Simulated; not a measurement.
Te2Pd (Merenskyite):

```
Te Pd
1.0
     4.03650    0.00000    0.00000
    -2.01825    3.49571    0.00000
     0.00000    0.00000    5.12620
Te Pd
2 1
Direct
  0.66667 0.33333 0.75000
  0.33333 0.66667 0.25000
  0.00000 0.00000 0.00000
```

```yaml
Program: an electronic-structure code
Task: single point
Functional: PBE
Potentials_or_basis: all-electron LAPW, scalar-relativistic
Cutoff: 286 eV (chosen from the basis error)
Basis_error_allowed: 0.001 eV/atom
k_mesh: 8 × 8 × 5
Occupations: fermi-dirac, width 0.05 eV
Spin: no spin polarisation
```

On this cell: pressure 6.9 GPa; largest force 0.942 eV/Å; band gap on the k mesh none (metal or under the smearing width).

The same run follows on a disturbed copy (atoms moved at random, drawn with an rms of 0.05 Å):

```
Te Pd
1.0
     4.03650    0.00000    0.00000
    -2.01825    3.49571    0.00000
     0.00000    0.00000    5.12620
Te Pd
2 1
Direct
  0.67787 0.33450 0.74530
  0.33847 0.65517 0.25747
  0.99733 0.99534 0.00902
```

Task: What does the disturbed cell give?

Result: The energy (extrapolated to zero smearing) moves by -10.0 meV/atom; pressure 5.7 GPa; largest force 0.885 eV/Å; band gap on the k mesh none (metal or under the smearing width).

Forces on the atoms (eV/Å):
```
Te  -0.214 -0.060 -0.488
Te  -0.258  0.099  0.841
Pd   0.471 -0.039 -0.352
```

Stress tensor (GPa, compression positive):
```
 5.78  0.12 -0.09
 0.12  6.55  0.46
-0.09  0.46  4.89
```

Caveats: the cell's inner coordinates are idealised or old, which leaves forces on the atoms.

Of two timed runs behind this (PBE single point; inputs of 3 atoms), the shorter took 39 s of wall time and the longer 5 min, on 2 threads of AMD EPYC (Zen 3). Launch command: `dft run input.yaml --threads 2 --pin off --max-ram 6144MiB --backend cpu --events-out ev --progress --plain --runs-dir out`. The hosts were shared with other jobs. The program was a development build.
